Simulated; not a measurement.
# HfRu: pressure against volume

HfRu, Pm-3m, a = 3.248 Å. The structure is a COD entry; whether it is the stable form wasn't checked. The program: PBE, PAW, 420 eV, Γ-centred 14×14×14 mesh on 2 atoms, Gaussian smearing 0.10 eV; no spin polarisation. Symmetry fixes shape and atoms, so the cell is only scaled; pressure is positive in compression.

| V (Å³/atom) | P (GPa) |
| --- | --- |
| 15.079 | 32.56 |
| 15.593 | 22.35 |
| 16.107 | 13.69 |
| 16.621 | ? |
| 17.135 | -0.02 |
| 17.649 | -5.45 |
| 18.163 | -10.12 |
| 18.849 | -15.29 |

Task: Take V0 = 17.135 Å³/atom, count pressures from its P0 = -0.02 GPa, fit the third-order Birch–Murnaghan form to the other rows, and predict the missing pressure.

Result: With the Eulerian strain f = ½[(V0/V)^(2/3) − 1] and y = (P − P0)/[3f(1 + 2f)^(5/2)], the form is the line y = B0 + 1.5 B0 (B0′ − 4) f. Rows (f, y): 0.04447, 197.4; 0.03244, 196.4; 0.02105, 195.8; -0.00976, 194.8; -0.01905, 194.8; -0.03079, 193.8. Means f = 0.006393, y = 195.50; Σ(Δf)² = 0.004634, ΣΔfΔy = 0.1925; the slope is their ratio. y = 195.2 + 41.54 f GPa, so B0 = 195.2 GPa and B0′ = 4 + 2 × (41.54)/(3 × 195.2) = 4.14. At V = 16.621, f = 0.01026, y = 195.63 and P = 6.32 GPa. The run gave 6.31 GPa, so the fit is 0.01 GPa too high, within the rms miss on the fitted rows (0.02 GPa).

Spin–orbit coupling is left out, which can shift energies with elements as heavy as these.

Wall-clock times with 2 atoms in the input, where recorded: PBE single point (6 runs), 5.3 to 5.7 s each; PBE cell relaxation, 33 s. They ran on one thread of Arm Neoverse V1. Launch command: `dft run input.yaml --threads 1 --pin off --max-ram 2560MiB --backend cpu --events-out ev --progress --plain --runs-dir out`. Each time covers all that its run computed. The hosts were shared with other jobs. The program was a development build.
